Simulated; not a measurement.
## In-113 nuclear quadrupole resonance in In2O3

Cell: a computed structure from the Materials Project (it need not be an observed phase), its atoms then relaxed with PBE in this cell.

```cif
data_In2O3
_symmetry_space_group_name_H-M 'R-3c:H'
_symmetry_Int_Tables_number 167
_cell_length_a 5.5162
_cell_length_b 5.5162
_cell_length_c 14.5911
_cell_angle_alpha 90.000
_cell_angle_beta 90.000
_cell_angle_gamma 120.000
loop_
_atom_site_label
_atom_site_type_symbol
_atom_site_symmetry_multiplicity
_atom_site_Wyckoff_symbol
_atom_site_fract_x
_atom_site_fract_y
_atom_site_fract_z
In In 12 c 0.0000 0.0000 0.1423
O O 18 e 0.6296 0.9630 0.9167
```

One atom of each set is listed; the run and its k-mesh use a cell of 10 atoms with edges of 5.81, 5.81, 5.81 Å.

All values are calculated (DFT, PBE, plane waves and PAW, scalar-relativistic, 420 eV cutoff, Γ-centred 6×6×6 k-points, Fermi–Dirac smearing 0.01 eV), not measured.

In-113: I = 9/2, Q = 761.0 mb (year-2017 value). Static lattice, zero field.

(1) The simulated lines lie at 3.55, 7.11, 10.7, 14.2 MHz. What are |C_Q|, η and |V_zz| at In?

Results:

(1) For I = 9/2 and η = 0 the lines are |C_Q|/24 times 1, 2, 3 and 4; η shifts the lowest up most. Here |C_Q| = 85.3 MHz, η = 0.00 and |V_zz| = 4.64 × 10²¹ V/m². The calculation gives V_zz positive; the lines don't show the sign. The site has 6 O at 2.13–2.27 Å.

An axis of threefold or higher order runs through In, so V_zz lies along it and η is zero.

At this cell the PBE pressure is 5 GPa, so with PBE the cell would grow if it were relaxed. The entry's cell may itself be off. Without spin–orbit coupling (the program notes it for In) the gradients can shift by some per cent, and by up to a factor of two, as the program warns.

The run behind this (10 atoms in its input) took 36 s of wall time on one thread of Arm Neoverse V2, with a peak memory of 0.51 GiB. Launch command: `dft run input.yaml --threads 1 --pin off --max-ram 3072MiB --backend cpu --events-out ev --progress --plain --runs-dir out`. The host was shared with other jobs. The program was a development build.
